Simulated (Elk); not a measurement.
Wanted: the native input for an Elk 11.2.3 (patched build) run.

```yaml
Task: single point
Functional: PBEsol
Potentials_or_basis: APW+lo converged
rgkmax: 10
k_mesh: 11 × 11 × 11
Occupations: fermi-dirac, width 0.05 eV
Spin: no spin polarisation
tasks: "[0]"
Muffin-tin_radii: Ta 2.48 bohr
gmaxvr: 20
lmaxapw: 10
lmaxo: 10
nrmtscf: 1.5
nxlo: 2
lorbcnd: yes
nempty: 8
epspot: 1e-06
epsengy: 1e-05
maxscl: 120
tforce: yes
```

Crystal: Ta.

```xyz
1
Lattice="-1.6207 1.6546 1.6292 1.6978 -1.6262 1.6778 1.6224 1.6279 -1.6008" Properties=species:S:1:pos:R:3 pbc="T T T"
Ta   -0.0498    0.0348   -0.0299
```

The cell isn't the ideal one: cell strained at random at fixed volume.

These files were run (other wordings do the same):

elk.in

```
tasks
  0

xctype
  22

rgkmax
  10.0

gmaxvr
  20.0

lmaxapw
  10

lmaxo
  10

nrmtscf
  1.5

nxlo
  2

lorbcnd
  .true.

nempty
  8

epspot
  1e-06

epsengy
  1e-05

maxscl
  120

stype
  3

swidth
  0.001837466

tforce
  .true.

sppath
  './'

avec
  -3.06274338087 3.12683155266 3.07881739129
  3.20837890412 -3.07301593208 3.17063729395
  3.06595969473 3.07623224595 -3.02500177071

atoms
  1
  'Ta.in'
  1
  0.0019110000 -0.0235750000 -0.0041030000   0.000 0.000 0.000

ngridk
  11 11 11
```

Ta.in

```
 'Ta'                                       : spsymb
 'tantalum'                                 : spname
  -73.0000                                  : spzn
   329847.8435                              : spmass
  0.234082E-06    2.4800    44.8877    700    : rminsp, rmt, rmaxsp, nrmt
  21                                        : nstsp
   1   0   1   2.00000  T                   : nsp, lsp, ksp, occsp, spcore
   2   0   1   2.00000  T
   2   1   1   2.00000  T
   2   1   2   4.00000  T
   3   0   1   2.00000  T
   3   1   1   2.00000  T
   3   1   2   4.00000  T
   3   2   2   4.00000  T
   3   2   3   6.00000  T
   4   0   1   2.00000  T
   4   1   1   2.00000  T
   4   1   2   4.00000  T
   4   2   2   4.00000  T
   4   2   3   6.00000  T
   4   3   3   6.00000  F
   4   3   4   8.00000  F
   5   0   1   2.00000  F
   5   1   1   2.00000  F
   5   1   2   4.00000  F
   5   2   2   3.00000  F
   6   0   1   2.00000  F
   1                                        : apword
    0.1500   0  F                           : apwe0, apwdm, apwve
   0                                        : nlx
   7                                        : nlorb
   0   2                                    : lorbl, lorbord
    0.1500   0  F                           : lorbe0, lorbdm, lorbve
    0.1500   1  F
   1   2                                    : lorbl, lorbord
    0.1500   0  F                           : lorbe0, lorbdm, lorbve
    0.1500   1  F
   2   2                                    : lorbl, lorbord
    0.1500   0  F                           : lorbe0, lorbdm, lorbve
    0.1500   1  F
   3   2                                    : lorbl, lorbord
    0.1500   0  F                           : lorbe0, lorbdm, lorbve
    0.1500   1  F
   3   2                                    : lorbl, lorbord
    0.1500   0  F                           : lorbe0, lorbdm, lorbve
   -0.8655   0  T
   0   2                                    : lorbl, lorbord
    0.1500   0  F                           : lorbe0, lorbdm, lorbve
   -2.6690   0  T
   1   2                                    : lorbl, lorbord
    0.1500   0  F                           : lorbe0, lorbdm, lorbve
   -1.3498   0  T
```

Potentials or basis: APW+lo converged.

Run with:

```bash
$ OMP_NUM_THREADS=2 elk
```

It gave:

```json
{
  "Band gap on the k mesh": "none (metal or under the smearing width)",
  "Density of states at the Fermi level": "1.27 states/eV per cell"
}
```

It took 4.2 min on 2 threads of Arm Neoverse V2, with other jobs on the host, peak memory 0.2 GiB.
